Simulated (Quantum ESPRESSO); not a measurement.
A calculation with Quantum ESPRESSO 7.5 of HoP (native input, structure typed inline):

The input pw.in:

```
&CONTROL
  calculation = 'scf'
  prefix = 'pwscf'
  outdir = './tmp'
  pseudo_dir = './pseudo'
  tprnfor = .true.
  tstress = .true.
  disk_io = 'low'
/
&SYSTEM
  ibrav = 0
  nat = 2
  ntyp = 2
  ecutwfc = 55
  ecutrho = 440
  nbnd = 23
  occupations = 'smearing'
  smearing = 'fd'
  degauss = 0.00367493
  nspin = 2
  starting_magnetization(1) = 0.1905
  starting_magnetization(2) = 0
/
&ELECTRONS
  conv_thr = 4d-10
  electron_maxstep = 120
  mixing_beta = 0.3
/
ATOMIC_SPECIES
Ho   164.9303 Ho.paw.z_21.atompaw.wentzcovitch.v1.2.upf
P     30.9738 P.pbe-n-rrkjus_psl.1.0.0.UPF
CELL_PARAMETERS angstrom
   0.0000000000    2.8100000000    2.8100000000
   2.8100000000    0.0000000000    2.8100000000
   2.8100000000    2.8100000000    0.0000000000
ATOMIC_POSITIONS crystal
Ho     0.0000000000    0.0000000000    0.0000000000
P      0.5000000000    0.5000000000    0.5000000000
K_POINTS automatic
8 8 8 0 0 0
```

File pp_density.in:

```
&INPUTPP
  prefix = 'pwscf'
  outdir = './tmp'
  filplot = 'density.dat'
  plot_num = 0
/
&PLOT
  nfile = 1
  filepp(1) = 'density.dat'
  iflag = 3
  output_format = 6
  fileout = 'density.cube'
/
```

pp_potential.in

```
&INPUTPP
  prefix = 'pwscf'
  outdir = './tmp'
  filplot = 'potential.dat'
  plot_num = 11
/
&PLOT
  nfile = 1
  filepp(1) = 'potential.dat'
  iflag = 3
  output_format = 6
  fileout = 'potential.cube'
/
```

The input pp_spin.in:

```
&INPUTPP
  prefix = 'pwscf'
  outdir = './tmp'
  filplot = 'spin.dat'
  plot_num = 6
/
&PLOT
  nfile = 1
  filepp(1) = 'spin.dat'
  iflag = 3
  output_format = 6
  fileout = 'spin.cube'
/
```

Potentials or basis: SSSP 1.3 efficiency PBE.

Run with:

```bash
$ OMP_NUM_THREADS=1 pw.x -in pw.in > pw.out
$ OMP_NUM_THREADS=1 pp.x -in pp_density.in > pp_density.out
$ OMP_NUM_THREADS=1 pp.x -in pp_potential.in > pp_potential.out
$ OMP_NUM_THREADS=1 pp.x -in pp_spin.in > pp_spin.out
```

Problem. Write the same calculation in another form: ASE script, structure from a P1 CIF.

Solution. As run:

Contents of run.py:

```python
import numpy as np
from ase.calculators.espresso import Espresso, EspressoProfile
from ase.io import read

atoms = read('HoP.cif')
atoms.set_initial_magnetic_moments([4.0, 0.0])

input_data = {
    'control': {'calculation': 'scf', 'prefix': 'pwscf', 'outdir': './tmp', 'tprnfor': True, 'tstress': True, 'disk_io': 'nowf'},
    'system': {'ecutwfc': 55.0, 'ecutrho': 440.0, 'nbnd': 23, 'occupations': 'smearing', 'smearing': 'fd', 'degauss': 0.00367493, 'nspin': 2},
    'electrons': {'conv_thr': 4e-10, 'electron_maxstep': 120, 'mixing_beta': 0.3},
}
pseudopotentials = {'P': 'P.pbe-n-rrkjus_psl.1.0.0.UPF', 'Ho': 'Ho.paw.z_21.atompaw.wentzcovitch.v1.2.upf'}
profile = EspressoProfile(command='pw.x', pseudo_dir='pseudo')
dft = Espresso(profile=profile, input_data=input_data, pseudopotentials=pseudopotentials, kpts=(8, 8, 8), koffset=(0, 0, 0))
atoms.calc = dft

print(f'energy {atoms.get_potential_energy():.8f} eV')
print('forces (eV/A)')
print(np.round(atoms.get_forces(), 6))
print('stress (eV/A^3, Voigt)')
print(np.round(atoms.get_stress(), 8))
print(f'Fermi level {dft.get_fermi_level():.4f} eV')
```

The input HoP.cif:

```cif
data_HoP
_cell_length_a 3.97394011
_cell_length_b 3.97394011
_cell_length_c 3.97394011
_cell_angle_alpha 60.00000000
_cell_angle_beta 60.00000000
_cell_angle_gamma 60.00000000
_space_group_name_H-M_alt 'P1'
_space_group_name_Hall 'P 1'
_space_group_IT_number 1
loop_
_space_group_symop_operation_xyz
'x,y,z'
loop_
_atom_site_label
_atom_site_type_symbol
_atom_site_symmetry_multiplicity
_atom_site_Wyckoff_symbol
_atom_site_fract_x
_atom_site_fract_y
_atom_site_fract_z
_atom_site_occupancy
Ho1 Ho 1 a 0.0000000000 0.0000000000 0.0000000000 1
P1 P 1 a 0.5000000000 0.5000000000 0.5000000000 1
```

Potentials or basis: SSSP 1.3 efficiency PBE.

The run is started by

```sh
$ OMP_NUM_THREADS=1 python run.py
```

Both were run:

|  | native input, structure typed inline | ASE script, structure from a P1 CIF |
| --- | --- | --- |
| Pressure | 0.6 GPa | 0.7 GPa |
| Band gap on the k mesh | none (metal or under the smearing width) | none (metal or under the smearing width) |
| Net moment | 3.89 μB per cell | 3.89 μB per cell |
| Absolute moment | 3.89 μB per cell | 3.89 μB per cell |
| Site moments | Ho +3.77; P +0.06 μB | Ho +3.77; P +0.06 μB |
| Valence electrons inside the program's atomic spheres | Ho 18.42; P 4.02 | Ho 18.42; P 4.02 |

Keys that steer only the numerical path or the files written may differ.

Caveat: the magnetic or orbital state may not be the lowest; spin-orbit coupling is left out, which moves the levels of the heavy elements; without U or exact exchange the f levels are misplaced, which can close gaps and shift moments and volumes.

Of two timed runs behind this (PBE single point; inputs of 2 atoms), the shorter took 3.2 min of wall time and the longer 9.1 min, on one thread of Arm Neoverse V1. The hosts were shared, so the times are rough.
